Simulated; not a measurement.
# NbN: the cost of one run

Computed with an electronic-structure code (DFT LDA+U (U_eff = 6 eV on Nb d), plane waves, PAW, unless a step's input says otherwise).

1 further run of the same task is left out (it didn't finish).

### Step 1. The starting structure

Symmetry: P6_3/mmc, No. 194, hexagonal system. Conventional cell: a = 2.967 Å, b = 2.967 Å, c = 5.538 Å, α = 90.00°, β = 90.00°, γ = 120.00°. Nb (site symmetry -6m2) has 6 N at 2.20 Å as nearest neighbours. Around N (site symmetry -3m) lie 6 Nb at 2.20 Å.

As a file:

```
Nb N
1.0
     2.96700    0.00000    0.00000
    -1.48350    2.56950    0.00000
     0.00000    0.00000    5.53800
Nb N
2 2
Direct
  0.33333 0.66667 0.25000
  0.66667 0.33333 0.75000
  0.00000 0.00000 0.00000
  0.00000 0.00000 0.50000
```

An earlier series on this cell reached its lowest free state from «ferromagnetic start, free, natural orbitals of the symmetric run filled by rank», perhaps among other starts (it ended without moments).

### Step 2. Site moments held (series factor 0.95; the input gives the size)

Input file input.yaml:

```yaml
crystal:
  lattice:
    - [2.9670017, 0.0, 0.0]
    - [-1.48350085, 2.56949885, 0.0]
    - [0.0, 0.0, 5.53800106]
  atoms:
    - { symbol: Nb, position: [0.3333333333, 0.6666666667, 0.25], spin: 1.9 }
    - { symbol: Nb, position: [0.6666666667, 0.3333333333, 0.75], spin: 1.9 }
    - { symbol: "N", position: [0.0, 0.0, 0.0] }
    - { symbol: "N", position: [0.0, 0.0, 0.5] }
basis:
  ecutwfc: 420
  ecutrho_ratio: 4
kpoints:
  mp_grid: { grid: [7, 7, 4] }
hamiltonian:
  xc: lda
  hubbard:
    sites:
      - { site: 0, l: d, u_eff: 6.0, starting_ns: [{ spin: up, occupation_matrix: s0up }, { spin: down, occupation_matrix: s0down }] }
      - { site: 1, l: d, u_eff: 6.0, starting_ns: [{ spin: up, occupation_matrix: s1up }, { spin: down, occupation_matrix: s1down }] }
    occupation_matrices:
      s0up:
        matrix:
          - [0.97, 0.0, 0.0, 0.0, 0.0]
          - [0.0, 0.02, 0.0, 0.0, 0.0]
          - [0.0, 0.0, 0.02, 0.0, 0.0]
          - [0.0, 0.0, 0.0, 0.02, 0.0]
          - [0.0, 0.0, 0.0, 0.0, 0.97]
      s0down:
        matrix:
          - [0.02, 0.0, 0.0, 0.0, 0.0]
          - [0.0, 0.02, 0.0, 0.0, 0.0]
          - [0.0, 0.0, 0.02, 0.0, 0.0]
          - [0.0, 0.0, 0.0, 0.02, 0.0]
          - [0.0, 0.0, 0.0, 0.0, 0.02]
      s1up:
        matrix:
          - [0.97, 0.0, 0.0, 0.0, 0.0]
          - [0.0, 0.02, 0.0, 0.0, 0.0]
          - [0.0, 0.0, 0.02, 0.0, 0.0]
          - [0.0, 0.0, 0.0, 0.02, 0.0]
          - [0.0, 0.0, 0.0, 0.0, 0.97]
      s1down:
        matrix:
          - [0.02, 0.0, 0.0, 0.0, 0.0]
          - [0.0, 0.02, 0.0, 0.0, 0.0]
          - [0.0, 0.0, 0.02, 0.0, 0.0]
          - [0.0, 0.0, 0.0, 0.02, 0.0]
          - [0.0, 0.0, 0.0, 0.0, 0.02]
    ns_hold: { iters: 8 }
scf:
  occupations: { method: gaussian, width: 0.05 }
  lower_state_search: "off"
  max_iter: 150
output:
  forces: true
  stress: true
  eigenvalues: true
  populations: true
  hubbard: { sites: [{ site: 0, l: d }, { site: 1, l: d }] }
magnetization:
  spin_polarized: true
  spin_locking: { lock_spins: true }
```

The typed matrices put 0.97 on the chosen orbitals and 0.02 on the others, and are held for 8 cycles. The lock stays on to the end, so the result is a constrained state.

On the command line:

```console
$ dft run input.yaml --threads 2 --pin off --max-ram 3072MiB --backend cpu --events-out ev --progress --plain --runs-dir out
```

Q: Estimate wall time and peak memory on 2 threads of Arm Neoverse V1, shared host.

About 31 s, with a peak of 0.39 GiB.
